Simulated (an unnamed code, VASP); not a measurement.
**One calculation of GaAs, two programs**

```
As Ga
1.0
     3.99359    0.00000    0.00000
    -1.99680    3.45855    0.00000
     0.00000    0.00000    6.58611
As Ga
2 2
Direct
  0.66667 0.33333 0.87402
  0.33333 0.66667 0.37402
  0.66667 0.33333 0.49998
  0.33333 0.66667 0.99998
```

Measurements of this composition are mostly on another form, of space group No. 216.

Alike in both runs: task single point; functional PBE; k mesh 8 × 8 × 4; occupations gaussian, width 0.028 eV; no spin polarisation.

```csv
,VASP,unnamed code
version,VASP 6.6.1,unnamed code
potentials or method,"VASP PAW PBE potentials, release 64 (As, Ga_d)",unnamed-code PAW
plane-wave cutoff (eV),520,420
valence electrons in the cell,36,56
```

The unnamed code gave:

| Property | Result |
| --- | --- |
| gap on the k mesh at the Fermi level (eV) | 0.47 |
| least direct gap on the mesh (eV) | 0.47 |
| pressure (GPa) | 2.7 |
| largest component of the traceless stress (GPa) | 0.08 |
| rms of the force components (eV/Å) | 0.008 |

Task: Which values does VASP return?

Result: gap on the k mesh at the Fermi level (eV): 0.47; least direct gap on the mesh (eV): 0.47; pressure (GPa): 2.9; largest component of the traceless stress (GPa): 0.07; rms of the force components (eV/Å): 0.009.

Atom by atom the forces differ by 0.000 eV/Å (rms over components). The two sets of potentials don't hold the same shells in valence.

A k mesh can miss the band edges. A hybrid or GW would open this gap; PBE tends to underestimate it.

Cost of the runs:

|  | VASP | unnamed code |
| --- | --- | --- |
| wall time | not given | 6.9 s |
| run on | 1 core | 2 threads |
| processor | Intel Xeon Platinum 8488C (Sapphire Rapids) | Intel Xeon at 2.5 GHz (Skylake/Cascade Lake) |
| launch command | `mpirun -np 1 vasp_std > vasp.out` | `dft run input.yaml --threads 2 --pin off --max-ram 5632MiB --backend cpu --events-out ev --progress --plain --runs-dir out` |

Each run was timed once on a host shared with other jobs, which can slow it. A time includes anything else that the run computed. The unnamed code was a development build. These times show the scale of the cost.
